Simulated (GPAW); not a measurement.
Runs of GPAW 26.7.0 on TiAu. It takes space group P4/nmm (No. 129, tetragonal). Conventional cell: a = 3.322 Å, b = 3.322 Å, c = 6.103 Å, α = 90.00°, β = 90.00°, γ = 90.00°. Around Au (site symmetry 4mm) lie 6 Ti at 2.72 to 3.08 Å and 4 Au at 2.90 Å. Around Ti (site symmetry 4mm) lie 6 Au at 2.72 to 3.08 Å and 4 Ti at 2.87 Å. Measurements of this composition are mostly on another form, of space group No. 51.

| task | level | spin | cell | k mesh | optimizer | fmax | max steps | convergence | band path | gap on the mesh (eV) | pressure (GPa) | relaxed volume (Å³/atom) | largest force (eV/Å) |
| --- | --- | --- | --- | --- | --- | --- | --- | --- | --- | --- | --- | --- | --- |
| relaxation of cell and atoms | PBEsol+D4 | off | relaxed | 6 × 6 × 3 | BFGS | 0.02 eV/Å | 60 | density=1e-05 forces=0.0001 | - | none | 0.0 | 16.29 | 0.01 |
| band structure | PBEsol | off | as given | 8 × 8 × 5 | - | - | - | - | GXMGZRAZ,XR,MA | - | -2.9 | - | 0.02 |
| relaxation of cell and atoms | PBEsol+D3 | off | relaxed | 6 × 6 × 3 | BFGS | 0.02 eV/Å | 60 | density=1e-05 forces=0.0001 | - | none | 0.0 | (a) | - |
| relaxation of cell and atoms | PBEsol+D3(BJ)+ATM | off | relaxed | 6 × 6 × 3 | BFGS | 0.02 eV/Å | 60 | density=1e-05 forces=0.0001 | - | none | -0.1 | 16.07 | - |
| relaxation of cell and atoms | PBEsol | off | relaxed | 6 × 6 × 3 | BFGS | 0.02 eV/Å | 60 | density=1e-05 forces=0.0001 | - | none | 0.0 | (b) | 0.01 |
| relaxation of cell and atoms | PBEsol+D3(BJ) | off | relaxed | 6 × 6 × 3 | BFGS | 0.02 eV/Å | 60 | density=1e-05 forces=0.0001 | - | none | -0.1 | 15.91 | - |
| band structure | PBEsol | SOC, no magnetisation | as given | 8 × 8 × 5 | - | - | - | - | GXMGZRAZ,XR,MA | - | -2.9 | - | 0.02 |

Alike in all rows: potentials or basis PAW data sets generated in the run's folder for this functional, pw; cutoff (eV) 600; smearing fermi-dirac 0.05 eV.

**Question.** Estimate the missing entries.

**Answer.** (a) 16.00; (b) 16.52.

Caveats: with these Cu and Au data sets, volumes or pressures lay over 1.5 % or 2 GPa off other programs in two to four cells of ten; the real-space grid changes only in steps as the cell moves (some runs); pairwise dispersion overbinds metals, which lowers pressure and volume (some runs); spin-orbit coupling is left out, which moves the levels of the heavy elements (some runs); spin-orbit coupling was added after a scalar SCF, so levels and gaps hold it while energy, forces, pressure and moments don't (some runs); this program's spin-orbit splittings come out too wide for heavy elements (some runs).

A k mesh can miss the band edges, and rows without SOC leave out spin-orbit coupling on Au.

A gap of «none» marks a metal or a gap under the smearing width.

Timing: 7 timed runs behind this (inputs of 4 atoms) took 2.5 to 3.3 min of wall time each (median 2.7 min), on one thread of Arm Neoverse V1 or Arm Neoverse V2. For example: PBEsol cell relaxation, 2.5 min; PBEsol+D3 cell relaxation, 2.6 min; PBEsol+D3(BJ) cell relaxation, 2.7 min; PBEsol+D4 cell relaxation, 3 min; PBEsol band structure (2 runs), 3.2 to 3.3 min each. Each time covers all that its run computed. The hosts were shared with other jobs.
